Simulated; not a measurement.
**Structure relaxation of GaFe₃**

Method: DFT PBE, scalar-relativistic, plane waves, PAW. Cutoff 420 eV, Γ-centred k mesh, Gaussian smearing, collinear spin, first started from parallel moments.

The start is a database structure of GaFe₃, space group Pm-3m (No. 221).

```yaml
crystal:
  lattice:
    - [3.70100, 0.00000, 0.00000]
    - [0.00000, 3.70100, 0.00000]
    - [0.00000, 0.00000, 3.70100]
  atoms:
    - { symbol: Ga, position: [0.00000, 0.00000, 0.00000] }
    - { symbol: Fe, position: [0.00000, 0.50000, 0.50000] }
    - { symbol: Fe, position: [0.50000, 0.00000, 0.50000] }
    - { symbol: Fe, position: [0.50000, 0.50000, 0.00000] }
```

Steps on the 6×6×6 mesh (4 atoms). 4 of 4 steps are shown, and the free energy counts from the last. Trial steps that were taken back and renewals of the plane-wave basis can be among the rows.

```tsv
step	ΔF (meV/atom)	V (Å³/atom)	P (GPa)
1	8.7	12.67	-5.90
2	0.3	12.32	-1.42
3	-0.2	12.21	0.05
4	0.0	12.21	0.06
```

A final relaxation ran on a 12×12×12 mesh. The relaxed crystal, Pm-3m (No. 221):

```
Ga Fe
1.0
     3.65527    0.00000    0.00000
     0.00000    3.65527    0.00000
     0.00000    0.00000    3.65527
Ga Fe
1 3
Direct
  0.00000 0.00000 0.00000
  0.00000 0.50000 0.50000
  0.50000 0.00000 0.50000
  0.50000 0.50000 0.00000
```

For GaFe₃, the volume per atom is 12.21 Å³ and the density is 8.07 g/cm³. The energy over the elements is -0.13 eV/atom and the gap on the 12×12×12 mesh is 0 eV (a metal). The net moment per atom is 1.75 μB and the largest site moment is 2.40 μB.

Formation energies are uncorrected and refer to the elements' standard structures at the same level.

The final run used a 12×12×12 mesh on its 4-atom cell and 0.10 eV smearing. For metals, differences of a few meV/atom aren't resolved.

A structure relaxed within its symmetry needn't be a true minimum.

Cost: 3 runs of about 1.6 core-minutes in all, on Arm Neoverse V1 (shared hosts).